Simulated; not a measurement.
# CsCl: distorted cells

The calculation used an electronic-structure code, DFT PBEsol, scalar-relativistic, plane waves, PAW.

Cutoff 420 eV; k points 6×6×6 on the computed 2-atom cell (Γ-centred); Gaussian smearing, width 0.02 eV; no spin polarisation.

Reference cell:

```xyz
2
Lattice="4.1230 0.0000 0.0000 0.0000 4.1230 0.0000 0.0000 0.0000 4.1230" Properties=species:S:1:pos:R:3 pbc="T T T"
Cs    0.0000    0.0000    0.0000
Cl    2.0615    2.0615    2.0615
```

Each variant moves atoms of this cell by the vectors given, if any (Å), and then applies a symmetric strain (tensor components, Cartesian axes). The reference cell isn't relaxed at this level. Energies are per atom at zero smearing, counted from the lowest variant. Pressure is positive in compression.

1. strain (xx yy zz yz xz xy, %) 2.11 2.11 2.11 0.00 0.00 0.00
2. strain (xx yy zz yz xz xy, %) 1.37 1.37 1.37 2.00 -2.00 -2.00
3. strain (xx yy zz yz xz xy, %) 3.30 3.30 3.30 0.00 0.00 0.00
4. strain (xx yy zz yz xz xy, %) 2.10 2.10 2.10 0.00 0.00 0.00
5. strain (xx yy zz yz xz xy, %) 2.23 2.23 2.23 0.00 0.00 0.00
6. strain (xx yy zz yz xz xy, %) -0.68 -0.68 -0.68 -6.00 6.00 6.00; moves: Cs1 (-0.035, 0.035, 0.035); Cl2 (0.035, -0.035, -0.035)

Task: Order the variants by energy, lowest first.

Result: 2 (0.0 meV/atom), 4 (5.1 meV/atom), 1 (5.2 meV/atom), 5 (6.4 meV/atom), 3 (18.5 meV/atom), 6 (76.0 meV/atom). Neighbours within 1 meV/atom are level.

Task: Order them by pressure, highest first.

Result: 6 (1.84 GPa), 2 (-1.10 GPa), 4 (-1.44 GPa), 1 (-1.44 GPa), 5 (-1.48 GPa), 3 (-1.76 GPa).

Timing: 6 timed runs behind this (PBEsol single point; inputs of 2 atoms) took 1.2 to 3 s of wall time each (median 1.4 s), on one thread (processor not recorded). The program was a development build.
